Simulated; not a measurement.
**TaC: response to strain**

Aim: deform TaC (xy engineering shear strain of +2 %) and compute stress, forces and field gradients with LAPW, PAW and all-electron datasets made for the crystal.

Method: DFT r²SCAN, scalar-relativistic.

### Step 1. The starting structure

The structure is cubic, space group Fm-3m (No. 225). The conventional cell has a = 4.468 Å, b = 4.468 Å, c = 4.468 Å, α = 90.00°, β = 90.00°, γ = 90.00°. Ta (site symmetry m-3m) is surrounded by 6 C at 2.23 Å. C (site symmetry m-3m) is surrounded by 6 Ta at 2.23 Å.

Coordinates:

```
CELL_PARAMETERS angstrom
0.00000 2.23390 2.23390
2.23390 0.00000 2.23390
2.23390 2.23390 0.00000
ATOMIC_POSITIONS crystal
Ta 0.00000 0.00000 0.00000
C 0.50000 0.50000 0.50000
```

Atoms are numbered in the order of the input: Ta1, C2.

### Step 2. The deformed structure

Space group Fm-3m before, Immm after.

### Step 3. LAPW, all electrons

Input file input.yaml:

```yaml
crystal:
  lattice:
    - [0.0223389769, 2.233897694, 2.233897694]
    - [2.233897694, 0.0223389769, 2.233897694]
    - [2.2562366709, 2.2562366709, 0.0]
  atoms:
    - { symbol: Ta, position: [0.0, 0.0, 0.0] }
    - { symbol: C, position: [0.5, 0.5, 0.5] }
kpoints:
  mp_grid: { grid: [13, 13, 13] }
scf:
  occupations: { method: fermi_dirac, width: 0.05 }
hamiltonian:
  xc: r2scan
  pseudopotentials: { kind: all_electron, lapw: { basis_error: 0.001 } }
output:
  forces: true
  stress: true
  eigenvalues: true
```

Launch:

```sh
dft run input.yaml --threads 1 --pin off --max-ram 2048MiB --backend cpu --events-out ev --progress --plain --runs-dir out
```

The log of the run (excerpt; [...] marks lines left out):

```text
LAPW: plane waves up to 9.257 Å⁻¹, error target 1.0e-3 eV per atom; small_component_spin mean_spin; C in spheres of 0.918 Å, 6 of its electrons in bands, Dirac shells []; Ta in spheres of 1.316 Å, 43 of its electrons in bands, Dirac shells []
[...]
Pseudopotentials: kind: all_electron
Pseudopotential: Ta, LAPW, valence charge 43, Koelling and Harmon's equation, gaussian nucleus
Pseudopotential: C, LAPW, valence charge 6, Koelling and Harmon's equation, gaussian nucleus
Functional definition: r2SCAN
[...]
Crystal: 2 atoms, lattice volume = 22.293 Å³
Basis set: ecut = 326.5091202550316 eV, 295 PW (Γ), exchange–correlation at level 3
Bands: 30, of which v1, the nominal top of the filled ones, is band 25 counted from 1 (24 counted from 0)
Symmetry: 8 space group operations
Space group: Immm (ITA 71), of the structure as read, at distance tolerance 2.8e-5 Å
k-points: 343 of 2197
[...]
SCF iter   1: F=—  HF=-425656.132039 eV  |F-HF|=—  |Δ(HF+E_count)|=         —  Δρ=1.29e-1  dr2=4.86e0  dr2_τ=3.13e0  ethr=9.91e-3  ⟨swp⟩=2.0  Hψ=62144  notcnv=0
[...]
the basis was enlarged: its passes take 5.2 MiB over the memory plan, 1 of 1 planned eigensolver slots
[...]
SCF iter  10: F=-425654.594769 eV  HF=-425654.594769 eV  |F-HF|=2.25e-8  |Δ(HF+E_count)|=   7.77e-8  Δρ=1.09e-5  dr2=2.34e-8  dr2_τ=5.02e-8  ethr=2.36e-10  ⟨swp⟩=3.0  Hψ=31437  notcnv=0
[...]
SCF converged after 10 iterations
Free energy (F): -425654.594769 eV
[...]
E sigma→0 (E₀):  -425654.593100 eV
Entropy (-TS):   -0.003337 eV (-1.669 meV/atom)
Fermi energy:    24.978183 eV
[...]
--- Forces (eV/Å), atoms counted from 1 ---
  atom   1  Ta    -0.00000000     0.00000000    -0.00000000
  atom   2  C      0.00000000     0.00000000    -0.00000000
[...]
--- Stress (GPa, compression-positive) ---
       -1.269094      -3.970038       0.000000
       -3.970038      -1.269094      -0.000000
        0.000000      -0.000000      -1.440127
  P = ⅓ Tr σ = -1.3261 GPa (-13.261 kbar)
--- Band table (eV; the first three rows and the last of 343) ---
[...]
```

Wall time 79 s (1 thread, shared host).

Result: pressure -1.33 GPa; no gap.

### Step 4. PAW on the default files

Edit input.yaml of step 3 so:

```diff
@@ -14,3 +14,3 @@
   xc: r2scan
-  pseudopotentials: { kind: all_electron, lapw: { basis_error: 0.001 } }
+  pseudopotentials: { kind: paw }
 output:
@@ -19 +19,2 @@
   eigenvalues: true
+  efg: { contact_densities: true }
```

Launch:

```sh
dft run input.yaml --threads 1 --pin off --max-ram 2048MiB --backend cpu --events-out ev --progress --plain --runs-dir out
```

The log of the run (excerpt; [...] marks lines left out):

```text
Ta: output.efg is read without spin–orbit coupling, which moves field gradients at and beside such atoms by some per cent and up to a factor of two; PAW files take it under magnetization.noncollinear and magnetization.spin_orbit
[...]
Pseudopotentials: kind: paw
Pseudopotential: Ta, paw, valence charge 13, recommended cutoff 500 eV (meta_gga)
Pseudopotential: C, paw, valence charge 4, recommended cutoff 500 eV (meta_gga)
Functional definition: r2SCAN
[...]
Crystal: 2 atoms, lattice volume = 22.293 Å³
Basis set: ecut = 500 eV, 545 PW (Γ), exchange–correlation on 96×96×96 points (64 copies of the dense FFT grid, shifted against one another)
Bands: 13, of which v1, the nominal top of the filled ones, is band 9 counted from 1 (8 counted from 0)
Symmetry: 8 space group operations
Space group: Immm (ITA 71), of the structure as read, at distance tolerance 2.8e-5 Å
k-points: 343 of 2197
[...]
--- Forces (eV/Å), atoms counted from 1 ---
  atom   1  Ta     0.00000000    -0.00000000    -0.00000000
  atom   2  C     -0.00000000     0.00000000    -0.00000000
[...]
--- Stress (GPa, compression-positive) ---
       -1.229978      -3.974589       0.000000
       -3.974589      -1.229978      -0.000000
        0.000000      -0.000000      -1.400906
  P = ⅓ Tr σ = -1.2870 GPa (-12.870 kbar)
--- PAW observables at the nuclei: V_zz in 10²¹ V/m², potentials from the cell's mean, atoms counted from 1 ---
  atom   1  Ta V_zz =    +0.307641   η = 0.8703   by run symmetry: allowed
            electrostatic potential = -14500.110488 V   contact ρ = 8150667.171650 e/Å³
  atom   2  C  V_zz =    -0.073721   η = 0.9217   by run symmetry: allowed
            electrostatic potential = -430.456438 V   contact ρ = 866.186169 e/Å³
--- Band table (eV; the first three rows and the last of 343) ---
  k-point 0: bands = ["-50.8960", "-16.5080", "-16.4956", "-16.4818", "4.2523", "18.4148", "18.5526", "18.7204", "19.2033", "19.2807", "19.3673", "20.5345", "20.5352"]
[...]
```

Run time: 14 s. Hardware: 1 thread, shared host.

Read from it: pressure -1.29 GPa; no gap; Vzz Ta1 0.31 (η = 0.87), C2 -0.07 (η = 0.92) (10²¹ V/m²).

### Step 5. Datasets made for this crystal

Edit input.yaml of step 4 so:

```diff
@@ -14,3 +14,3 @@
   xc: r2scan
-  pseudopotentials: { kind: paw }
+  pseudopotentials: { kind: all_electron, datasets: crystal }
 output:
```

Launch:

```sh
dft run input.yaml --threads 1 --pin off --max-ram 2048MiB --backend cpu --events-out ev --progress --plain --runs-dir out
```

The log of the run (excerpt; [...] marks lines left out):

```text
[...]
band count auto-derived: 22 (N_el = 31.0; filled up to band 16; 20 by the electrons, moments and atoms)
Ta: output.efg is read without spin–orbit coupling, which moves field gradients at and beside such atoms by some per cent and up to a factor of two; PAW files take it under magnetization.noncollinear and magnetization.spin_orbit
[...]
Pseudopotentials: kind: all_electron
Pseudopotential: Ta, paw, valence charge 27, recommended cutoff 460 eV (normal), Koelling and Harmon's equation, gaussian nucleus
Pseudopotential: C, paw, valence charge 4, recommended cutoff 460 eV (normal), Koelling and Harmon's equation, gaussian nucleus
Functional definition: r2SCAN
[...]
Crystal: 2 atoms, lattice volume = 22.293 Å³
Basis set: ecut = 460 eV, 531 PW (Γ), exchange–correlation on 90×90×90 points (27 copies of the dense FFT grid, shifted against one another)
[...]
  atom   1  Ta     0.00000000     0.00000000     0.00000000
  atom   2  C      0.00000000     0.00000000     0.00000000
[...]
--- Stress (GPa, compression-positive) ---
       -1.268702      -3.970836       0.000000
       -3.970836      -1.268702      -0.000000
        0.000000      -0.000000      -1.439864
  P = ⅓ Tr σ = -1.3258 GPa (-13.258 kbar)
--- PAW observables at the nuclei: V_zz in 10²¹ V/m², potentials from the cell's mean, atoms counted from 1 ---
  atom   1  Ta V_zz =    +0.284193   η = 0.8620   by run symmetry: allowed
            electrostatic potential = -14500.046511 V   contact ρ = 8134294.108080 e/Å³
  atom   2  C  V_zz =    -0.070585   η = 0.9265   by run symmetry: allowed
            electrostatic potential = -430.818962 V   contact ρ = 866.238379 e/Å³
--- Band table (eV; the first three rows and the last of 343) ---
  k-point 0: bands = ["-45.8452", "-11.4494", "-11.4372", "-11.4236", "3.8280", "3.8280", "3.8297", "3.8301", "3.8767", "3.8773", "3.8780", "9.3005", "23.4701", "23.6078", "23.7757", "24.2660", "24.3430", "24.4292", "25.5905", "25.5912"]
[...]
```

Wall time 100 s (1 thread, shared host).

Result: pressure -1.33 GPa; no gap; Vzz Ta1 0.28 (η = 0.86), C2 -0.07 (η = 0.93) (10²¹ V/m²).

### Step 6. Stress and forces compared

Stress (GPa, compression positive):

| method | xx | yy | zz | yz | xz | xy |
| --- | --- | --- | --- | --- | --- | --- |
| LAPW | -1.27 | -1.27 | -1.44 | 0.00 | 0.00 | -3.97 |
| PAW | -1.23 | -1.23 | -1.40 | 0.00 | 0.00 | -3.97 |
| crystal datasets | -1.27 | -1.27 | -1.44 | 0.00 | 0.00 | -3.97 |

| method | pressure (GPa) | Vzz Ta1 (10²¹ V/m²) | Vzz C2 (10²¹ V/m²) | SCF cycles, all passes | time |
| --- | --- | --- | --- | --- | --- |
| LAPW | -1.33 | – | – | 10 | 79 s |
| PAW | -1.29 | 0.31 | -0.07 | 8 | 14 s |
| crystal datasets | -1.33 | 0.28 | -0.07 | 10 | 100 s |

### Step 7. What came out

```
                                 quantity                                              value
                                 pressure  LAPW -1.33, PAW -1.29, crystal datasets -1.33 GPa
largest shear or deviatoric stress (LAPW)                                           3.97 GPa
```

What this shows: The largest part of the stress beyond the pressure is 3.97 GPa in size, in the xy component; the atoms are carried along and not relaxed. No run of the undeformed cell stands beside it, so the pressure holds what the given cell had before the change. PAW: stress within 0.04 GPa of LAPW. Crystal datasets: stress within 0.01 GPa of LAPW. Spin-orbit coupling is left out, though the cell holds Ta; in elements this heavy it can shift bands and gaps by tenths of an eV.
